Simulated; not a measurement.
# RbScS$_{2}$: reading a single point

```
CELL_PARAMETERS angstrom
1.94384 3.36683 0.00000
-1.94384 3.36683 0.00000
0.00000 -2.24455 7.66594
ATOMIC_POSITIONS crystal
Rb 0.00000 0.00000 0.00000
Sc 0.50000 0.50000 0.50000
S 0.22811 0.22811 0.68433
S 0.77189 0.77189 0.31567
```

Method: PBE, no spin polarisation; PAW, plane waves to 420 eV, 8×8×8 Γ-centred mesh, gaussian occupations (width 0.1752 eV), atoms fixed.

(1) Which orbitals make up the band edges?

(2) Is the cell too large or too small?

(3) Where is the largest force?

(4) Metal or insulator? Give the gap.

Origin: a database entry at a rescaled volume. Caveats: wide smearing.

## Answers

(1) Within 0.7 eV of the edges, the states project mainly on S p (93 %) below the gap and on Sc d (82 %) above it.

(2) The pressure is -1.1 GPa (compression positive), so with the atoms held at these fractions the cell would first shrink.

(3) The largest is on S3 (and as large on other atoms): 0.19 eV/Å, components (0.00, 0.00, -0.19). It makes 58° with the line to a nearest neighbour, Sc2 at 2.65 Å.

(4) The gap is 1.77 eV, indirect (the least direct gap found is 2.44 eV). A semilocal functional usually gives too small a gap.

Timing: the run behind this (4 atoms in its input) took 32 s of wall time on one thread (processor not recorded). The program was a development build.
